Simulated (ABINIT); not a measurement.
TiW in ABINIT: the effect of smearing

TiW:

```
W Ti
1.0
     1.59373   -2.25463    0.00000
     1.59373    2.25463    0.00000
     0.00000    0.00000    4.46812
W Ti
1 1
Direct
  0.50000 0.50000 0.50000
  0.00000 0.00000 0.00000
```

The cell comes from a database or a generator and needn't be the stable form of this composition.

Alike in all runs:

* Program: ABINIT 10.8.3 (patched build)
* Task: single point
* Functional: PBE
* Potentials or basis: JTH PAW PBE v2.0
* Cutoff: 435 eV
* k mesh: 10 × 10 × 6
* Spin: no spin polarisation

Task: One run gave: pressure 2.2 GPa. Which smearing did it use?
A. cold-b
B. cold
C. gaussian
D. methfessel-paxton
E. fermi-dirac

Result: E.

```csv
smearing,occupations,pressure (GPa)
fermi-dirac,"fermi-dirac, width 0.2 eV",2.2
gaussian,"gaussian, width 0.2 eV",1.4
cold,"cold (ABINIT), width 0.2 eV",1.2
cold-b,"cold-b (ABINIT), width 0.2 eV",1.2
methfessel-paxton,"methfessel-paxton, width 0.2 eV",1.3
```

Time and hardware: 5 timed runs behind this (PBE single point; inputs of 2 atoms) needed 42 to 45 s of wall time each (median 45 s), on one thread of Arm Neoverse V2. Launch command: `abinit run.abi > log 2>&1`. The hosts were shared with other jobs, which can slow a run.
